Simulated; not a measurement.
YC2:

```xyz
3
Lattice="-1.8385 1.8385 3.0941 1.8385 -1.8385 3.0941 1.8385 1.8385 -3.0941" Properties=species:S:1:pos:R:3 pbc="T T T"
Y     0.0000    0.0000    0.0000
C     0.0000    0.0000    3.7432
C     0.0000    0.0000    2.4450
```

Base run:

| Item | Value |
| --- | --- |
| Program | unnamed code |
| Functional | r2SCAN |
| Potentials or basis | built-in PAW |
| Cutoff | 500 eV (not typed: the program's choice for these potentials) |
| k mesh | 10 × 10 × 10 |
| Occupations | fermi-dirac, width 0.05 eV |
| Spin | no spin polarisation |
| Hubbard terms | Y d U = 6 eV |

Its results: band gap on the k mesh none (metal or under the smearing width); pressure 6.4 GPa; largest force 0.089 eV/Å.

After a change of settings the same cell gave: band gap on the k mesh none (metal or under the smearing width); pressure 9.1 GPa; largest force 0.016 eV/Å. Which change was it?
A. hubbard terms from Y d U = 6 eV to none; hubbard projectors from ortho-atomic (the default) to none
B. hubbard terms from Y d U = 6 eV to Y d U = 8 eV
C. hubbard terms from Y d U = 6 eV to Y d U = 5 eV

B.

Caveats: U without spin polarisation on a metal has little footing; the PAW data sets come from PBE, with cores solved anew for the run's functional, which leaves a small shift of forces and pressure; the U is typed as a test and isn't derived for this compound.

Runs at the PBE level aren't shown here.

Wall-clock times with 3 atoms in the input: r2SCAN single point, 4.1 s; r2SCAN+U single point (6 runs), 5.6 to 6.5 s each. They ran on 2 threads of Arm Neoverse V1. Launch command: `dft run input.yaml --threads 2 --pin off --max-ram 5632MiB --backend cpu --events-out ev --progress --plain --runs-dir out`. The times give a sense of scale, and aren't a controlled comparison. The hosts were shared, and the program was a development build.
